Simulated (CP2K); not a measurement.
The system is CuPd (Skaergaardite).

```
Pd Cu
1.0
     2.98800    0.00000    0.00000
     0.00000    2.98800    0.00000
     0.00000    0.00000    2.98800
Pd Cu
1 1
Direct
  0.50000 0.50000 0.50000
  0.00000 0.00000 0.00000
```

Program: CP2K 2026.2. Alike in all runs: task single point; potentials or basis POTENTIAL_UZH Pd GTH-PBE-q18, Cu GTH-PBE-q11; TZVP-MOLOPT-PBE-GTH basis; no spin polarisation; cell as given; k mesh 9 × 9 × 9; smearing fermi-dirac 0.05 eV.

Task: Order these runs on this cell by their pressure, lowest first.
A. level revPBE+D3; cutoff radius of the dispersion sum (A) 20
B. level revPBE+D3(BJ); cutoff radius of the dispersion sum (A) 20
C. level revPBE

Result: B (-5.9 GPa), A (-0.5 GPa), C (9.1 GPa).

Caveats: the potentials were made for another functional, which shifts forces and pressure; the basis of atomic orbitals isn't converged, which shifts pressures, moduli and gaps; pairwise dispersion overbinds metals, which lowers pressure and volume (some runs).

Wall time of the runs with 2 atoms in the input: revPBE+D3 single point, 2 min; revPBE single point, 2.1 min; revPBE+D3(BJ) single point, 2.1 min. They ran on one thread of Arm Neoverse V2. Each time covers all that its run computed. The hosts were shared with other jobs, which can slow a run.
